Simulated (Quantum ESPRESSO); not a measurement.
# AlAs under changes of volume

One of the cells (22.675 Å³/atom); the others are scaled copies at fixed shape and fractional positions:

```
CELL_PARAMETERS angstrom
0.00000 2.83040 2.83040
2.83040 0.00000 2.83040
2.83040 2.83040 0.00000
ATOMIC_POSITIONS crystal
As 0.75000 0.75000 0.75000
Al 0.00000 0.00000 0.00000
```

```yaml
Program: Quantum ESPRESSO 7.5
Functional: PBEsol
Potentials_or_basis: PseudoDojo 0.4.1 SR PBEsol standard
Cutoff: 1143 eV
Density_cutoff: 4572 eV
k_mesh: 8 × 8 × 8
Occupations: fermi-dirac, width 0.05 eV
Spin: no spin polarisation
```

```tsv
volume (Å³/atom)	energy over the lowest point (meV/atom)	pressure (GPa)	gap on the mesh (eV)
21.314	?	?	?
21.768	11.97	3.8	1.25
22.221	3.65	2.1	1.29
22.675	0.00	0.5	1.33
23.128	0.55	-0.9	1.36
23.582	4.90	-2.2	1.39
24.035	12.65	-3.3	1.42
```

What does the run at 21.314 Å³/atom give?

Energy over the lowest point 25.46 meV/atom; pressure 5.7 GPa; gap on the mesh 1.21 eV.

Worked out: A Birch-Murnaghan fit of order 3 (a polynomial in V^(-2/3)) to the other rows has its minimum at 22.84 Å³/atom with B0 = V·E''(V) = 72 GPa and B' = 4.3. It gives 25.51 meV/atom at 21.314 Å³/atom, against the run's 25.46, and -dE/dV = 5.8 GPa, against 5.7. A straight line through the other rows of the gap, of slope 1.7 eV per unit of ln V, extrapolates to 1.22 eV, against the run's 1.21.

Energies are extrapolated to zero smearing.

A mesh can miss the band edges. Spin-orbit coupling on As is left out.

Run times: 7 timed runs behind this (PBEsol single point; inputs of 2 atoms) took 23 to 29 s of wall time each (median 26 s), on one thread of Arm Neoverse V2. Launch command: `OMP_NUM_THREADS=1 pw.x -in pw.in > pw.out`. The hosts were shared with other jobs.
